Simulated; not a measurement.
**Exchange in Mn$_{2}$As$_{2}$O$_{7}$ by functional**

```
CELL_PARAMETERS angstrom
3.37270 -4.37805 0.00000
3.37270 4.37805 0.00000
-1.05723 0.00000 4.68253
ATOMIC_POSITIONS crystal
Mn 0.30731 0.69269 0.00000
Mn 0.69269 0.30731 0.00000
As 0.77188 0.77188 0.59340
As 0.22812 0.22812 0.40660
O 0.60690 0.60690 0.27920
O 0.39310 0.39310 0.72080
O 0.00000 0.00000 0.50000
O 0.92600 0.60860 0.78360
O 0.39140 0.07400 0.21640
O 0.07400 0.39140 0.21640
O 0.60860 0.92600 0.78360
```

The same starts (parallel, antiparallel patterns that fit this cell, and no moments) were run with plane-wave PAW DFT (atoms fixed, collinear spin, no spin-orbit coupling; 4×4×5 Γ-centred mesh, fermi-dirac occupations of width 0.050 eV) at these levels: PBE with U_eff = 4.0 eV on Mn d (all-electron-ortho-atomic projectors), 420 eV; r2SCAN, 500 eV.

Problem. How do order, exchange and moments depend on the level?

Solution. The runs give, at zero smearing:

```tsv
level	lowest state	mean moment on Mn (μB)	parallel less best compensated antiparallel (meV per Mn)	gain over no moments (meV per Mn)
PBE + U	antiparallel, compensated	4.21	+6	4654
r2SCAN	antiparallel, compensated	4.20	+8	4063
```

Site moments are taken in small spheres that don't touch (radius about 0.4 of the atom's shortest bond), so those of the magnetic atoms read low. Both levels favour antiparallel moments: the difference runs from +6 to +8 meV per Mn.

The cell is that of a Crystallography Open Database entry, unchanged.

Caveats: only orders that fit this cell were tried, so the true order may need a larger cell or canted moments; atoms and cell are held at the entry's values; differences under about 5 meV per magnetic atom weren't tested against a denser mesh or another U, and are taken as unresolved; the U is a value in common use, not computed for this crystal; the state without moments isn't the paramagnet, so the last column is no ordering energy, and a U inflates it; the entry's cell stands up to +10 GPa off zero pressure at these levels.
